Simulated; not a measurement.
# BaCd: strong compression

One table from this session's results is given with a row withheld; the runs are named, their logs left out.

Method: DFT, PBE, PAW with the program's default frozen-core files, scalar-relativistic.

**Starting point**

It takes space group Pm-3m (No. 221, cubic). The conventional cell has a = 4.252 Å, b = 4.252 Å, c = 4.252 Å, α = 90.00°, β = 90.00°, γ = 90.00°. Ba (site symmetry m-3m) has 8 Cd at 3.68 Å as nearest neighbours. Cd (site symmetry m-3m) has 8 Ba at 3.68 Å as nearest neighbours.

Structure file:

```cif
data_structure
_symmetry_space_group_name_H-M 'Pm-3m'
_symmetry_Int_Tables_number 221
_cell_length_a 4.2520
_cell_length_b 4.2520
_cell_length_c 4.2520
_cell_angle_alpha 90.000
_cell_angle_beta 90.000
_cell_angle_gamma 90.000
_cell_volume 76.87
loop_
_atom_site_label
_atom_site_type_symbol
_atom_site_symmetry_multiplicity
_atom_site_Wyckoff_symbol
_atom_site_fract_x
_atom_site_fract_y
_atom_site_fract_z
_atom_site_occupancy
Ba1 Ba 1 a 0.00000 0.00000 0.00000 1
Cd1 Cd 1 b 0.50000 0.50000 0.50000 1
```

The file gives the conventional cell by its symmetry; the runs use the cell typed in the input.

Whether this phase is the stable one at these pressures isn't tested.

Atoms are numbered in the order of the input: Ba1, Cd2.

Set-up of the first run:

The input, input.yaml:

```yaml
crystal:
  lattice:
    - [4.2519734, 0.0, 0.0]
    - [0.0, 4.2519734, 0.0]
    - [0.0, 0.0, 4.2519734]
  atoms:
    - { symbol: Ba, position: [0.0, 0.0, 0.0] }
    - { symbol: Cd, position: [0.5, 0.5, 0.5] }
kpoints:
  mp_grid: { grid: [9, 9, 9] }
scf:
  occupations: { method: fermi_dirac, width: 0.05 }
hamiltonian:
  xc: pbe
  pseudopotentials: { kind: paw }
output:
  forces: true
  stress: true
relax:
  f_tol: 0.01
  max_steps: 30
```

The run is started by

```bash
dft run input.yaml --threads 1 --pin off --max-ram 2048MiB --backend cpu --events-out ev --progress --plain --runs-dir out
```

Among the steps run: Atoms relaxed at the given volume, PAW; Volume scaled by 1, PAW; Atoms relaxed at 0.8 of the volume, PAW; Volume scaled by 0.8, PAW; Atoms relaxed at 0.65 of the volume, PAW; Volume scaled by 0.65, PAW; Atoms relaxed at 0.45 of the volume, PAW; Volume scaled by 0.45, PAW.

One table of the session follows, with a row left open; its other results are not shown here.

| method | volume over the first | volume (Å³/atom) | pressure (GPa) |
| --- | --- | --- | --- |
| PAW | 1 | 38.436 | 0.04 |
| PAW | 0.8 | 30.749 | 7.50 |
| PAW | 0.65 | 24.984 | 22.59 |
| PAW | 0.45 | ? | ? |

Q: Estimate the row for PAW, 0.45 from the others.

**Answer.** volume (Å³/atom): 17.296; pressure (GPa): 91.76. In the column «volume (Å³/atom)» it is the lowest.

To keep in mind: Warnings in the runs' records: stress scf threshold loose, gradients without spin orbit.

Timing: 8 timed runs behind this (inputs of 2 atoms) took 2.5 to 7.2 s of wall time each (median 4.4 s), on one thread of Intel Xeon Platinum 8259CL (Skylake/Cascade Lake). The hosts were shared, so the times are rough. The program was a development build.
